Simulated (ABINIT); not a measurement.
Set up this calculation in ABINIT 10.8.3 (patched build), as the native input.

```yaml
Task: equation of state
Functional: PBEsol
Potentials_or_basis: PseudoDojo NC SR PBEsol v0.4.1 standard
Cutoff: 1252 eV
k_mesh: 7 × 7 × 7
Occupations: fermi-dirac, width 0.05 eV
Spin: no spin polarisation
```

Crystal: CuF2.

```
Cu F
1.0
     3.74701    0.00000    0.00000
     0.00000    3.74701    0.00000
     0.00000    0.00000    3.60731
Cu F
1 2
Direct
  0.00000 0.00000 0.00000
  0.00000 0.50000 0.00000
  0.50000 0.00000 0.00000
```

The cell comes from a database or a generator and needn't be the stable form of this composition.

The input as run:

run.abi

```
ndtset 7
getwfk -1
scalecart1 3*0.9795861087
scalecart2 3*0.9864848297
scalecart3 3*0.9932883884
scalecart4 3*1.0000000000
scalecart5 3*1.0066227096
scalecart6 3*1.0131594038
scalecart7 3*1.0196128224

pp_dirpath "./"
pseudos "Cu.upf, F.upf"

acell 3*1.0
rprim
     7.0808245760     0.0000000000     0.0000000000
     0.0000000000     7.0808245760     0.0000000000
     0.0000000000     0.0000000000     6.8168184980
ntypat 2
znucl 29 9
natom 3
typat 1 2 2
xred
     0.0000000000     0.0000000000     0.0000000000
     0.0000000000     0.5000000000     0.0000000000
     0.5000000000     0.0000000000     0.0000000000

ecut 46.0

kptopt 1
ngkpt 7 7 7
nshiftk 1
shiftk 0.0 0.0 0.0

ixc -116133

nband 21
occopt 3
tsmear 0.05 eV

nstep 100
tolvrs 1.0e-10

iomode 3
prtwf 1
prtden 0
prteig 0
prtebands 0
enunit 2
```

Potentials or basis: PseudoDojo NC SR PBEsol v0.4.1 standard.

Launch:

```sh
$ abinit run.abi > log 2>&1
```

It gave:

```
Equilibrium volume                        : 16.15 Å³/atom
Bulk modulus at fixed shape and positions : 79 GPa
Pressure derivative of the bulk modulus   : 4.8
```

Caveat: pressures at fixed basis lie under the slope of the energies; the cell was scaled at fixed shape and fractional positions, which overstates the stiffness of a crystal with free parameters, most of all of layers and chains; the run has no spin polarisation.

Wall time 17 min on 1 thread of Arm Neoverse V2, with other jobs on the host, peak memory 0.18 GiB.
